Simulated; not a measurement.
A relaxation computed with an electronic-structure code, from input to last step.

```yaml
crystal:
  lattice:
    - [4.1707838793, 0.0, 0.0]
    - [-2.0853919396, 3.6120047932, 0.0]
    - [0.0, 0.0, 5.4684868214]
  atoms:
    - { symbol: Sn, position: [0.3333333333, 0.6666666667, 0.25] }
    - { symbol: Sn, position: [0.6666666667, 0.3333333333, 0.75] }
    - { symbol: Pt, position: [0.0, 0.0, 0.0] }
    - { symbol: Pt, position: [0.0, 0.0, 0.5] }
basis:
  ecutwfc: 420
kpoints:
  mp_grid: { grid: [12, 12, 8] }
hamiltonian:
  xc: pbesol
scf:
  occupations: { method: gaussian, width: 0.1 }
output:
  forces: true
  stress: true
  eigenvalues: true
relax:
  adjacent_minimum: "off"
  f_tol: 0.01
  max_steps: 60
  cell: { stress_tol: 0.1 }
```

```bash
dft run input.yaml --threads 1 --pin off --max-ram 2560MiB --backend cpu --events-out ev --progress --plain --runs-dir out
```

Method: DFT PBEsol, scalar-relativistic, plane waves, PAW.

Of 5 frames 5 are shown, positions in Å and forces in eV/Å; the SCF threshold varies from step to step. Steps run on the plane waves of an earlier cell, with a Pulay correction in the pressure. The basis is chosen afresh for the last frame, the zero of the energies, and at times for earlier ones too; energy and pressure can step there, also at an unchanged geometry. Where two frames share a geometry here, they differ by under 2 meV/atom and 0.3 GPa. The mark taken_back stands on steps that the optimiser undid.

```xyz
4
Lattice="4.1708 0.0000 0.0000 -2.0854 3.6120 0.0000 0.0000 0.0000 5.4685" Properties=species:S:1:pos:R:3:forces:R:3 pbc="T T T" step=1 free_energy_over_end_meV_per_atom=6.91 pressure_GPa=-3.75
Sn    0.0000    2.4080    1.3671    0.0000    0.0000    0.0000
Sn    2.0854    1.2040    4.1014    0.0000    0.0000    0.0000
Pt    0.0000    0.0000    0.0000    0.0000    0.0000    0.0000
Pt    0.0000    0.0000    2.7342    0.0000    0.0000    0.0000
4
Lattice="4.0490 0.0000 0.0000 -2.0245 3.5065 0.0000 0.0000 0.0000 5.3579" Properties=species:S:1:pos:R:3:forces:R:3 pbc="T T T" step=2 free_energy_over_end_meV_per_atom=25.16 pressure_GPa=8.74 taken_back
Sn    0.0000    2.3377    1.3395    0.0000    0.0000    0.0000
Sn    2.0245    1.1688    4.0184    0.0000    0.0000    0.0000
Pt    0.0000    0.0000    0.0000    0.0000    0.0000    0.0000
Pt    0.0000    0.0000    2.6790    0.0000    0.0000    0.0000
4
Lattice="4.1282 0.0000 0.0000 -2.0641 3.5751 0.0000 0.0000 0.0000 5.4444" Properties=species:S:1:pos:R:3:forces:R:3 pbc="T T T" step=3 free_energy_over_end_meV_per_atom=-0.18 pressure_GPa=-0.45
Sn    0.0000    2.3834    1.3611    0.0000    0.0000    0.0000
Sn    2.0641    1.1917    4.0833    0.0000    0.0000    0.0000
Pt    0.0000    0.0000    0.0000    0.0000    0.0000    0.0000
Pt    0.0000    0.0000    2.7222    0.0000    0.0000    0.0000
4
Lattice="4.1242 0.0000 0.0000 -2.0621 3.5716 0.0000 0.0000 0.0000 5.4388" Properties=species:S:1:pos:R:3:forces:R:3 pbc="T T T" step=4 free_energy_over_end_meV_per_atom=-0.29 pressure_GPa=0.00
Sn    0.0000    2.3811    1.3597    0.0000    0.0000    0.0000
Sn    2.0621    1.1905    4.0791    0.0000    0.0000    0.0000
Pt    0.0000    0.0000    0.0000    0.0000    0.0000    0.0000
Pt    0.0000    0.0000    2.7194    0.0000    0.0000    0.0000
4
Lattice="4.1242 0.0000 0.0000 -2.0621 3.5716 0.0000 0.0000 0.0000 5.4388" Properties=species:S:1:pos:R:3:forces:R:3 pbc="T T T" step=5 free_energy_over_end_meV_per_atom=0.00 pressure_GPa=0.00
Sn    0.0000    2.3811    1.3597    0.0000    0.0000    0.0000
Sn    2.0621    1.1905    4.0791    0.0000    0.0000    0.0000
Pt    0.0000    0.0000    0.0000    0.0000    0.0000    0.0000
Pt    0.0000    0.0000    2.7194    0.0000    0.0000    0.0000
```

Time: 70 s on 1 thread of Arm Neoverse V2, on a shared host, peak memory 0.51 GiB.

Spin–orbit coupling is left out, which can shift energies with elements as heavy as these.